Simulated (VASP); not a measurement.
Set up this calculation in VASP 6.6.1, as the native input.

```yaml
Task: single point
Functional: PBE
Potentials_or_basis: VASP PAW PBE potentials, release 64 (Mn_pv, Au)
Cutoff: 520 eV
k_mesh: 8 × 8 × 8
Occupations: fermi-dirac, width 0.05 eV
Spin: collinear spin, typed start
Starting_moments: "[3.9, 0.0] μB"
Dipole_correction: no
Further_INCAR_settings: ALGO = Normal; EDIFF = 1e-06; NBANDS = 23
```

The structure of MnAu lies in POSCAR:

```
MnAu
1.0
    3.1761537716      0.0000000000      0.0000000000
    0.0000000000      3.1761537716      0.0000000000
    0.0000000000      0.0000000000      3.2719132314
Mn Au
1 1
Direct
    0.5000000000      0.5000000000      0.5000000000
    0.0000000000      0.0000000000      0.0000000000
```

The cell comes from a database or a generator and needn't be the stable form of this composition.

The cell isn't the ideal one: stretched by +2 % along [0.0, 0.0, 1.0] at fixed volume; anisotropy by the force theorem, PAW files.

The input as run:

INCAR

```
PREC = Accurate
ENCUT = 520
EDIFF = 1E-6
ISMEAR = -1
SIGMA = 0.05
LREAL = False
LASPH = True
NELM = 150
ALGO = Normal
ISIF = 2
LWAVE = False
LCHARG = True
ISPIN = 2
MAGMOM = 3.9 0
LORBIT = 11
LMAXMIX = 4
GGA = PE
LELF = True
LVHAR = True
NBANDS = 23
```

KPOINTS

```
regular mesh
0
Gamma
  8 8 8
```

Potentials or basis: VASP PAW PBE potentials, release 64 (Mn_pv, Au).

The run is started by

```console
$ cat potpaw_PBE.64/Mn_pv/POTCAR potpaw_PBE.64/Au/POTCAR > POTCAR
$ mpirun -np 1 vasp_std > vasp.out
```

It gave:

| Quantity | Value |
| --- | --- |
| Pressure | 0.6 GPa |
| Band gap on the k mesh | none (metal or under the smearing width) |
| Net moment | 4.07 μB per cell |
| Site moments | Mn +3.88; Au +0.05 μB |
| Valence electrons inside the program's atomic spheres | Mn 11.41; Au 9.73 |

Run time: 73 s on 1 thread of Intel(R) Xeon(R) Platinum 8488C (Sapphire Rapids), on a shared host, peak memory 0.21 GiB.
